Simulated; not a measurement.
# A run on NbP₂ that went wrong

The input below was meant for crystalline NbP₂, with r2SCAN, plane waves and PAW.

```yaml
crystal:
  lattice:
    - [4.4440017392, -1.6518649596, 0.0]
    - [4.4440017392, 1.6518649596, 0.0]
    - [-3.6822424675, 0.0, 6.6228937678]
  atoms:
    - { symbol: Nb, position: [4.5258, 0.0, 5.2906] }
    - { symbol: Nb, position: [0.68, 0.0, 1.3323] }
    - { symbol: P, position: [1.9891, 0.0, 5.9707] }
    - { symbol: P, position: [3.2166, 0.0, 0.6522] }
    - { symbol: P, position: [-0.7591, 0.0, 3.4862] }
    - { symbol: P, position: [5.9648, 0.0, 3.1367] }
basis:
  ecutwfc: 500
kpoints:
  mp_grid: { grid: [6, 6, 4] }
hamiltonian:
  xc: r2scan
scf:
  occupations: { method: gaussian, width: 0.1 }
  max_iter: 82
output:
  forces: true
  stress: true
  eigenvalues: true
```

Command:

```bash
dft run input.yaml --threads 1 --pin off --max-ram 2560MiB --backend cpu --events-out ev --progress --plain --runs-dir out
```

Output, shortened (HF is the Harris–Foulkes energy, dr2 the density residual in eV):

```text
Pseudopotential: P, paw, valence charge 5, recommended cutoff 500 eV (meta_gga)
Crystal: 6 atoms, lattice volume = 97.236 Å³
Basis set: ecut = 500 eV, 2473 PW (Γ), exchange–correlation on 144×144×240 points (64 copies of the dense FFT grid, shifted against one another)
Bands: 29, of which v1, the nominal top of the filled ones, is band 23 counted from 1 (22 counted from 0)
Symmetry: 1 space group operations
Space group: P1 (ITA 1), of the structure as read, at distance tolerance 4.6e-5 Å
k-points: 76 of 144 (time reversal used)
PAW frozen core: Nb, regenerated for the run's functional (the file was generated under x = pbe(κ = 0.804, μ = 0.2195), c = pbe(β = 0.0667))
PAW frozen core: P, regenerated for the run's functional (the file was generated under x = pbe(κ = 0.804, μ = 0.2195), c = pbe(β = 0.0667))
Initial density: superposition of atomic densities, corrected by the library's trained network
SCF iter   1: HF=-46910.516031 eV  Δρ=5.88e0  dr2=4.32e4  dr2_τ=1.64e3
SCF iter   2: HF=-17743.841517 eV  Δρ=2.69e0  dr2=9.70e3  dr2_τ=1.21e5
SCF iter   3: HF=-15496.962965 eV  Δρ=1.95e0  dr2=1.26e4  dr2_τ=1.79e5
automatic band count: iteration 3 solves 28 bands in place of 29: the levels show a gap, and the empty bands left out lie too high to hold charge; the band table lists the bands solved (type scf.n_extra_bands for more)
SCF iter   4: HF=-11464.349855 eV  Δρ=8.96e-1  dr2=1.45e3  dr2_τ=1.03e5
automatic band count: iteration 4 solves 29 bands in place of 28: the levels no longer show a gap clear of their residuals, so the SCF keeps every band
   ...
SCF iter  14: HF=-11152.909894 eV  Δρ=4.86e-5  dr2=3.59e-6  dr2_τ=3.19e-7
SCF iter  15: HF=-11152.909893 eV  Δρ=1.60e-5  dr2=3.20e-7  dr2_τ=2.33e-8
SCF iter  16: F=-11152.909894 eV  HF=-11152.909894 eV  Δρ=4.40e-6  dr2=1.14e-8  dr2_τ=8.93e-10
SCF 1 converged in 16 iterations: F = -11152.909894 eV  dr2 = 1.14e-8
SCF converged after 16 iterations
Free energy (F): -11152.909894 eV
E sigma→0 (E₀):  -11152.903253 eV
Entropy (-TS):   -0.013282 eV (-2.214 meV/atom)
Fermi energy:    12.843004 eV
--- Forces (eV/Å), atoms counted from 1 ---
  atom   1  Nb -3448.10380125  1650.83356963 -1787.10517699
  atom   2  Nb  3448.09616328 -1650.83082711  1787.10397338
  atom   3  P     45.75689614    -1.50354125   -74.28855843
  atom   4  P    -45.75629320     1.50273798    74.29159367
  atom   5  P     44.61794686    -1.71989766   -69.69809786
  atom   6  P    -44.61085974     1.71793016    69.69620304
--- Stress (GPa, compression-positive) ---
     3183.392265   -1466.655286    1394.286498
    -1466.655289     714.531694    -745.873310
     1394.286462    -745.873295    1105.699764
  P = ⅓ Tr σ = 1667.8746 GPa (16678.746 kbar)
```

Problem. Which fault does the input hold?
A. Lattice vectors in bohr read as angstrom
B. A total moment locked at a wrong value
C. A Hubbard U on a species that isn't in the cell
D. Fixed occupations on a metal
E. Cartesian positions typed as fractional ones

Solution. E. The positions, taken modulo the cell, no longer form the crystal. The cure is fractional positions.

The change to the input (which also takes the mesh and iteration limit of the reference run):

```diff
 crystal:
   atoms:
-    - { symbol: Nb, position: [4.5258, 0.0, 5.2906] }
-    - { symbol: Nb, position: [0.68, 0.0, 1.3323] }
-    - { symbol: P, position: [1.9891, 0.0, 5.9707] }
-    - { symbol: P, position: [3.2166, 0.0, 0.6522] }
-    - { symbol: P, position: [-0.7591, 0.0, 3.4862] }
-    - { symbol: P, position: [5.9648, 0.0, 3.1367] }
+    - { symbol: Nb, position: [0.84014981, 0.84014981, 0.79883344] }
+    - { symbol: Nb, position: [0.15985019, 0.15985019, 0.20116656] }
+    - { symbol: P, position: [0.59729157, 0.59729157, 0.90151873] }
+    - { symbol: P, position: [0.40270843, 0.40270843, 0.09848127] }
+    - { symbol: P, position: [0.13267672, 0.13267672, 0.52639047] }
+    - { symbol: P, position: [0.86732328, 0.86732328, 0.47360953] }
 kpoints:
-  mp_grid: { grid: [6, 6, 4] }
+  mp_grid: { grid: [12, 12, 6] }
 scf:
-  max_iter: 82
```

With the mended input the run converges and gives a pressure of -1.17 GPa, a largest force of 0.102 eV/Å, no gap. The faulty run's energy lay 169 eV per atom higher.

The mended run took 2.8 min on 1 thread of Intel(R) Xeon(R) Processor @ 2.50GHz (Skylake/Cascade Lake), with other jobs on the host, peak memory 1.1 GiB.